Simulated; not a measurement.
## ZnCu2GeS4: field gradients at two levels of theory

Cell: a Materials Project structure (computed, not necessarily an observed phase), ions relaxed with PBE at fixed cell.

```cif
data_ZnCu2GeS4
_symmetry_space_group_name_H-M 'Pmn2_1'
_symmetry_Int_Tables_number 31
_cell_length_a 7.4030
_cell_length_b 6.4698
_cell_length_c 6.1521
_cell_angle_alpha 90.000
_cell_angle_beta 90.000
_cell_angle_gamma 90.000
loop_
_atom_site_label
_atom_site_type_symbol
_atom_site_symmetry_multiplicity
_atom_site_Wyckoff_symbol
_atom_site_fract_x
_atom_site_fract_y
_atom_site_fract_z
Zn Zn 2 a 0.5000 0.1567 0.9990
Cu Cu 4 b 0.7483 0.3291 0.5070
Ge Ge 2 a 0.5000 0.8328 0.4995
S9 S 2 a 0.5000 0.8210 0.8671
S11 S 2 a 0.5000 0.1616 0.3792
S13 S 4 b 0.7547 0.3400 0.8751
```

One atom of each set is listed.

First run. Computed with an electronic-structure code: DFT, PBE, plane waves and PAW, scalar-relativistic, 420 eV cutoff, Γ-centred 4×5×5 k-points, Fermi–Dirac smearing 0.02 eV.

```
site  V_zz (10²¹ V/m²)     η
  Zn              1.00  0.53
  Cu             -1.78  0.60
  Ge              0.80  0.05
  S9             12.79  0.35
 S11             12.08  0.49
 S13             11.54  0.28
```

Second run. The same atoms and settings, except that the functional is r2SCAN and the cutoff is 500 eV.

Task: What does the second run give?

Result: 

| site | V_zz | η | change of V_zz |
| --- | --- | --- | --- |
| Zn | 1.00 | 0.52 | 0.00 |
| Cu | -1.87 | 0.66 | -0.09 |
| Ge | 0.82 | 0.02 | +0.02 |
| S9 | 13.11 | 0.34 | +0.32 |
| S11 | 12.45 | 0.46 | +0.37 |
| S13 | 11.94 | 0.27 | +0.40 |

The largest change of V_zz is on S13, from 11.54 to 11.94. In per cent, |V_zz| changes by 0 on Zn, +5 on Cu, +3 on Ge, +3 to +4 on S (all sites that start above 0.5).

For the first run: With a gap of 0.5 eV on this mesh, small gradients can still move by 0.1 × 10²¹ V/m² or more as the k-mesh gets denser.
For the second run: With these PAW files V_zz is typically within 2 to 3 % of all-electron values, but misses above 10 % occur on Zn. With a gap of 0.8 eV on this mesh, small gradients can still move by 0.1 × 10²¹ V/m² or more as the k-mesh gets denser.

Of two timed runs behind this (inputs of 16 atoms), the shorter took 2.9 min of wall time and the longer 3.4 min, on one thread of Intel Xeon Platinum 8488C (Sapphire Rapids). Launch command: `dft run input.yaml --threads 1 --pin off --max-ram 3072MiB --backend cpu --events-out ev --progress --plain --runs-dir out`. The hosts were shared with other jobs. The program was a development build.
